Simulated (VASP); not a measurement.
# C: X-ray absorption at a core edge

C, Fd-3m (no. 227), 54 atoms in the cell. PBE, X-ray absorption, supercell core hole; PAW potentials C_GW (PBE set).

Element with the hole: C; Shell: 1s; Electrons taken from the shell: 1; Excited electron: added to the valence; Approximation: final; Cell repeated: 3 × 3 × 3; k-point spacing (1/Å): 0.2.

## Input

INCAR:
```
ALGO = Normal
CH_AMPLIFICATION = 540.0
CH_LSPEC = True
CH_NEDOS = 2000
CH_SIGMA = 0.3
CLL = 0
CLN = 1
CLNT = 1
CLZ = 1
EDIFF = 1E-5
ENCUT = 500
GGA = PE
ICORELEVEL = 2
ISMEAR = 0
LASPH = True
LCHARG = False
LREAL = Auto
LWAVE = False
NBANDS = 440
NELM = 120
PREC = Normal
SIGMA = 0.1
```

KPOINTS:
```
Automatic mesh
0
Gamma
  6 6 6
  0 0 0
```

POSCAR:
```
C
1.0
    0.0000000000      5.3501100000      5.3501100000
    5.3501100000      0.0000000000      5.3501100000
    5.3501100000      5.3501100000      0.0000000000
C C
1 53
Direct
    0.2500000000      0.2500000000      0.2500000000
    0.2500000000      0.2500000000      0.5833333333
    0.2500000000      0.2500000000      0.9166666667
    0.2500000000      0.5833333333      0.2500000000
    0.2500000000      0.5833333333      0.5833333333
    0.2500000000      0.5833333333      0.9166666667
    0.2500000000      0.9166666667      0.2500000000
    0.2500000000      0.9166666667      0.5833333333
    0.2500000000      0.9166666667      0.9166666667
    0.5833333333      0.2500000000      0.2500000000
    0.5833333333      0.2500000000      0.5833333333
    0.5833333333      0.2500000000      0.9166666667
    0.5833333333      0.5833333333      0.2500000000
    0.5833333333      0.5833333333      0.5833333333
    0.5833333333      0.5833333333      0.9166666667
    0.5833333333      0.9166666667      0.2500000000
    0.5833333333      0.9166666667      0.5833333333
    0.5833333333      0.9166666667      0.9166666667
    0.9166666667      0.2500000000      0.2500000000
    0.9166666667      0.2500000000      0.5833333333
    0.9166666667      0.2500000000      0.9166666667
    0.9166666667      0.5833333333      0.2500000000
    0.9166666667      0.5833333333      0.5833333333
    0.9166666667      0.5833333333      0.9166666667
    0.9166666667      0.9166666667      0.2500000000
    0.9166666667      0.9166666667      0.5833333333
    0.9166666667      0.9166666667      0.9166666667
    0.1666666667      0.1666666667      0.1666666667
    0.1666666667      0.1666666667      0.5000000000
    0.1666666667      0.1666666667      0.8333333333
    0.1666666667      0.5000000000      0.1666666667
    0.1666666667      0.5000000000      0.5000000000
    0.1666666667      0.5000000000      0.8333333333
    0.1666666667      0.8333333333      0.1666666667
    0.1666666667      0.8333333333      0.5000000000
    0.1666666667      0.8333333333      0.8333333333
    0.5000000000      0.1666666667      0.1666666667
    0.5000000000      0.1666666667      0.5000000000
    0.5000000000      0.1666666667      0.8333333333
    0.5000000000      0.5000000000      0.1666666667
    0.5000000000      0.5000000000      0.5000000000
    0.5000000000      0.5000000000      0.8333333333
    0.5000000000      0.8333333333      0.1666666667
    0.5000000000      0.8333333333      0.5000000000
    0.5000000000      0.8333333333      0.8333333333
    0.8333333333      0.1666666667      0.1666666667
    0.8333333333      0.1666666667      0.5000000000
    0.8333333333      0.1666666667      0.8333333333
    0.8333333333      0.5000000000      0.1666666667
    0.8333333333      0.5000000000      0.5000000000
    0.8333333333      0.5000000000      0.8333333333
    0.8333333333      0.8333333333      0.1666666667
    0.8333333333      0.8333333333      0.5000000000
    0.8333333333      0.8333333333      0.8333333333
```

Commands:
```
cat potpaw_PBE.64/C_GW/POTCAR potpaw_PBE.64/C_GW/POTCAR > POTCAR
mpirun -np 4 vasp_std > vasp.out
```

## Result

- Onset on the program's own scale (eV): 287.6
- Main peak above the onset (eV): 1.5

Peaks of the broadened spectrum:

| Above the onset (eV) | Height relative to the largest peak |
|---|---|
| 1.5 | 1.00 |
| 7.0 | 0.42 |
| 8.7 | 0.41 |
| 15.7 | 0.39 |

Spectrum, largest value 1:

| Energy from the onset (eV) | Intensity |
|---|---|
| -3 | 0.00 |
| -2 | 0.00 |
| -1 | 0.07 |
| 0 | 0.50 |
| 1 | 0.94 |
| 2 | 0.95 |
| 3 | 0.77 |
| 4 | 0.55 |
| 5 | 0.41 |
| 6 | 0.37 |
| 7 | 0.42 |
| 8 | 0.39 |
| 9 | 0.40 |
| 10 | 0.26 |
| 11 | 0.12 |
| 12 | 0.07 |
| 13 | 0.08 |
| 14 | 0.22 |
| 15 | 0.36 |
| 16 | 0.39 |
| 17 | 0.31 |
| 18 | 0.28 |
| 19 | 0.18 |
| 20 | 0.11 |

The onset is where the spectrum, broadened by 0.6 eV, first reaches half the height of its first peak; its absolute energy rests on the level of a frozen core, so only differences between like runs count.

VASP 6.6.1 took 286 s on 4 cores (Intel Xeon 6975P-C (Granite Rapids)), a shared host.
